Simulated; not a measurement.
**Al2Os: one contact scaled**

One table from this session's results is given with a row withheld; the runs are named, their logs left out.

Computed with an electronic-structure code (DFT, LDA, PAW with the program's default frozen-core files, scalar-relativistic, unless a step's input says otherwise).

5 further runs of the same task are left out: 5 that didn't finish.

## The starting structure

It takes space group I4/mmm (No. 139, tetragonal). Conventional cell: a = 3.155 Å, b = 3.155 Å, c = 8.303 Å, α = 90.00°, β = 90.00°, γ = 90.00°. Al (site symmetry 4mm) has 5 Os at 2.60 to 2.81 Å and 5 Al at 2.67 to 2.68 Å as nearest neighbours. Os (site symmetry 4/mmm) is surrounded by 10 Al at 2.60 to 2.81 Å.

As a file:

```
CELL_PARAMETERS angstrom
-1.57766 1.57766 4.15127
1.57766 -1.57766 4.15127
1.57766 1.57766 -4.15127
ATOMIC_POSITIONS crystal
Al 0.33867 0.33867 0.00000
Al 0.66133 0.66133 0.00000
Os 0.00000 0.00000 0.00000
```

Atoms are numbered in the order of the input: Al1, Al2, Os3.

Set-up of the first run:

Contents of input.yaml:

```yaml
crystal:
  lattice:
    - [-1.5776634096, 1.5776634096, 4.1512701384]
    - [1.5776634096, -1.5776634096, 4.1512701384]
    - [1.5776634096, 1.5776634096, -4.1512701384]
  atoms:
    - { symbol: Al, position: [0.33866814, 0.33866814, 0.0] }
    - { symbol: Al, position: [0.66133186, 0.66133186, 0.0] }
    - { symbol: Os, position: [0.0, 0.0, 0.0] }
kpoints:
  mp_grid: { grid: [10, 10, 10] }
scf:
  occupations: { method: fermi_dirac, width: 0.03 }
hamiltonian:
  xc: lda
  pseudopotentials: { kind: paw }
output:
  forces: true
  stress: true
  eigenvalues: true
  efg: { contact_densities: true }
  populations: true
  write_density: true
  write_potential: true
  elf: true
  volumetric_format: npy
```

On the command line:

```console
$ dft run input.yaml --threads 1 --pin off --max-ram 3072MiB --backend cpu --events-out ev --progress --plain --runs-dir out
```

Among the steps run: Shortest bond scaled by 1, PAW; Shortest bond scaled by 1.1, PAW; Shortest bond scaled by 0.76, PAW; Shortest bond scaled by 0.7, PAW; Shortest bond scaled by 0.58, PAW; Shortest bond scaled by 0.58, PAW (partial_waves polarizable).

One table of the session follows, with a row left open; its other results are not shown here.

```
                         method  length (Å)  F from the given length (eV/cell)  force along the bond (eV/Å)  pressure (GPa)  largest force (eV/Å)
                            PAW       1.509                             16.473                       61.469          120.52                61.600
                            PAW       1.822                              4.955                       20.348           43.55                20.403
                            PAW       1.978                                  ?                            ?               ?                     ?
                            PAW       2.602                              0.000                       -0.017           -4.38                 0.064
                            PAW       2.863                              0.214                       -1.567           -2.37                 1.584
PAW (partial_waves polarizable)       1.509                                  –                       61.460          120.50                61.592
```

Estimate the missing values for PAW, 1.978.

**Answer.** F from the given length (eV/cell): 2.518; force along the bond (eV/Å): 11.600; pressure (GPa): 23.56; largest force (eV/Å): 11.668.

Limits of these values: Warnings in the runs' records: gradients without spin orbit, efg cores unanswered.

Timing: 6 timed runs behind this (inputs of 3 atoms) needed 4.8 to 21 s of wall time each (median 17 s), on one thread of Intel Xeon Platinum 8375C (Ice Lake). The hosts were shared, so the times are rough. The program was a development build.
